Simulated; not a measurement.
Computed with DFT PBE, scalar-relativistic, plane waves, PAW. All cells share a 420 eV cutoff and Γ-centred k meshes spaced at most about 0.3 Å⁻¹ (about 0.25 or finer for metals, 2π included). No spin polarisation.

Temperature and zero-point effects are left out.

Problem. Which of these relaxed structures of GaI3 is the lowest in energy?
A. Space group P4/mmm (No. 123), tetragonal, a = 5.876 Å, c = 4.067 Å. Ga is surrounded by 8 I at 3.57 Å, 2 Ga at 4.07 Å and 4 I at 4.15 Å; I on a site of symmetry mmm is surrounded by 4 Ga at 3.57 Å, 4 I at 3.57 Å and 6 I at 4.07–4.15 Å; I on a site of symmetry 4/mmm has 8 I at 3.57 Å, 2 I at 4.07 Å and 4 Ga at 4.15 Å.
B. Space group Pm-3m (No. 221), cubic, a = 5.704 Å. Ga is surrounded by 6 I at 2.85 Å; I is surrounded by 2 Ga at 2.85 Å.
C. Space group P2_1/c (No. 14), monoclinic, a = 10.318 Å, b = 6.938 Å, c = 12.644 Å, β = 108.4°. Ga is surrounded by 2 I at 2.52 Å and 2 I at 2.71–2.72 Å; I on its first site is surrounded by 1 Ga at 2.52 Å; I on its second site is surrounded by 1 Ga at 2.52 Å; around I on its third site lie 2 Ga at 2.71–2.72 Å.

Solution. C. The next of these, B, lies 0.36 eV/atom higher. Forms: C P2_1/c; B ReO3 type, Pm-3m; A P4/mmm. Counting I atoms around Ga (those within 1.25 times the shortest such distance or 1.15 times the sum of covalent radii; a plus sign parts nearer from farther groups; the shortest distance is added where it is long for a bond): C has Ga 4; B has Ga 6; A has Ga 8+4 from 3.6 Å. Origin: A and B, invented; C, reached from a cell as deposited in COD, among other starts.

No dispersion correction is applied, so the spacing and binding between layers, chains or molecules are poorly described (P2_1/c), and this can change margins and order among such cells. These runs have no spin–orbit coupling, which can matter for I. Cells relaxed within their symmetry can be saddle points. Some types were kept out of the candidates beforehand, so the set may lack a known form.
